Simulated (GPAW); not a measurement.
Runs of GPAW 26.7.0 on WSeS. The cell holds a slab with vacuum, 6 atoms: a = 3.248 Å, b = 3.248 Å, c = 22.773 Å, α = 90.00°, β = 90.00°, γ = 120.00°. 

| task | level | potentials or basis | k mesh | band path | band points | mesh quality | gap on the mesh (eV) | largest force (eV/Å) |
| --- | --- | --- | --- | --- | --- | --- | --- | --- |
| single point | PBEsol | PAW data sets generated in the run's folder for this functional, pw | 9 × 9 × 2 | - | - | not flagged | 0.79 | 0.12 |
| band structure | r2SCAN | GPAW PAW data sets (gpaw-data 1.2.1), pw | 6 × 6 × 1 | GMKGALHA,LM,KH | 61 | not flagged | 0.88 | (a) |
| band structure | LDA | the program's PAW data sets (release 1.2.1) made for this functional, pw | 6 × 6 × 1 | GMKGALHA,LM,KH | 61 | not flagged | (b) | 0.44 |
| band structure | PBEsol | PAW data sets generated in the run's folder for this functional, pw | 6 × 6 × 1 | GMKGALHA,LM,KH | 61 | not flagged | 0.79 | 0.11 |

Alike in all rows: no spin polarisation; cell as given; cutoff (eV) 600; smearing fermi-dirac 0.05 eV.

Question: Fill in the values left out.

Answer: (a) 0.03; (b) 0.80.

Caveats: spin-orbit coupling is left out, which moves the levels of the heavy elements; the PAW data sets were made with another functional, which shifts forces and pressure a little (some runs).

A k mesh can miss the band edges, and the runs leave out spin-orbit coupling on Se, W.

Not every run made on this cell is shown here.

Wall time of the runs with 6 atoms in the input: PBEsol single point, 2.5 min; PBEsol band structure, 5.2 min; LDA band structure, 5.5 min; r2SCAN band structure, 12 min. They ran on one thread of Intel Xeon Platinum 8488C (Sapphire Rapids). The times give a sense of scale, and aren't a controlled comparison. The hosts were shared with other jobs.
